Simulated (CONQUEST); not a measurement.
**MgSe under changes of volume**

One of the cells (20.246 Å³/atom); the others are scaled copies at fixed shape and fractional positions:

```
Se Mg
1.0
     3.85444    0.00000    0.00000
     0.00000    3.85444    0.00000
     0.00000    0.00000    5.45100
Se Mg
2 2
Direct
  0.00000 0.00000 0.50000
  0.50000 0.50000 0.00000
  0.00000 0.00000 0.00000
  0.50000 0.50000 0.50000
```

```yaml
Program: CONQUEST 1.3
Functional: PBE
Potentials_or_basis: PseudoDojo NC PBE, DZP, grid of 36 × 36 × 60 points
k_mesh: 7 × 7 × 5
Occupations: fermi-dirac, width 0.05 eV
Spin: no spin polarisation
```

```tsv
volume (Å³/atom)	energy over the lowest point (meV/atom)	pressure (GPa)	gap on the mesh (eV)
19.031	63.85	9.3	1.79
19.436	43.87	7.2	1.76
19.841	27.65	5.7	1.73
20.246	15.32	4.2	1.70
20.651	?	?	?
21.461	0.00	0.0	1.59
```

Question: What does the run at 20.651 Å³/atom give?

Answer: Energy over the lowest point 6.50 meV/atom; pressure 2.9 GPa; gap on the mesh 1.66 eV.

Worked out: A Birch-Murnaghan fit of order 3 (a polynomial in V^(-2/3)) to the other rows has its minimum at 21.44 Å³/atom with B0 = V·E''(V) = 71 GPa (rough, since the energies scatter). It gives 6.63 meV/atom at 20.651 Å³/atom, against the run's 6.50, and -dE/dV = 2.7 GPa, against 2.9. A straight line through the other rows of the gap, of slope -1.67 eV per unit of ln V, gives 1.66 eV, against the run's 1.66.

Energies are extrapolated to zero smearing.

Caveats: an odd mesh through Γ misses points on the zone boundary, where band edges often lie; the basis of atomic orbitals isn't converged, which shifts pressures, moduli and gaps; the run breaks the cell's symmetry a little. Spin-orbit coupling on Se is left out.

Cost: 6 timed runs behind this (PBE equation of state) needed 85 s to 1.7 min of wall time each (median 96 s), on one thread of Intel Xeon Platinum 8175M (Skylake/Cascade Lake). Launch command: `Conquest`. The hosts were shared, so the times are rough.
